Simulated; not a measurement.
# What a change of settings does to a run on Sb

Structure: COD 9009654, as refined from experiment and not relaxed. The listed cell was then made from it by scaling, straining or moving an atom.

First run: DFT, PBE, PAW with the program's default frozen-core files, scalar-relativistic.

Command: `dft run input.yaml --threads 1 --pin off --max-ram 2048MiB --backend cpu --events-out ev --progress --plain --runs-dir out` The run took about 5.2 s on 1 thread of a shared machine.

```yaml
crystal:
  lattice:
    - [2.1858623424, 1.2620082118, 3.8053879599]
    - [-2.1858623424, 1.2620082118, 3.8053879599]
    - [0.0, -2.5240164235, 3.8053879599]
  atoms:
    - { symbol: Sb, position: [0.23364, 0.23364, 0.23364] }
    - { symbol: Sb, position: [0.76636, 0.76636, 0.76636] }
kpoints:
  mp_grid: { grid: [9, 9, 9] }
scf:
  occupations: { method: fermi_dirac, width: 0.05 }
hamiltonian:
  xc: pbe
  pseudopotentials: { kind: paw }
output:
  forces: true
  stress: true
  eigenvalues: true
  efg: { contact_densities: true }
```

Result: converged; pressure 0.30 GPa; largest force 0.043 eV/Å; gap on the k mesh 0.15 eV (the mesh can miss the band edges); 6 SCF iterations.

No spin–orbit coupling, which matters for the heavy atoms here.

The input is then changed:

```diff
@@ -8,7 +8,8 @@
     - { symbol: Sb, position: [0.76636, 0.76636, 0.76636] }
 kpoints:
-  mp_grid: { grid: [9, 9, 9] }
+  mp_grid: { grid: [3, 3, 3] }
 scf:
   occupations: { method: fermi_dirac, width: 0.05 }
+  mixing: { algorithm: anderson, beta: 0.3 }
 hamiltonian:
   xc: pbe
```

What does the second run give?

It converged; energy at zero smearing -55.5 meV/atom from the first run; pressure 0.82 GPa; largest force 0.292 eV/Å; gap on the k mesh 1.34 eV (the mesh can miss the band edges); 6 SCF iterations.
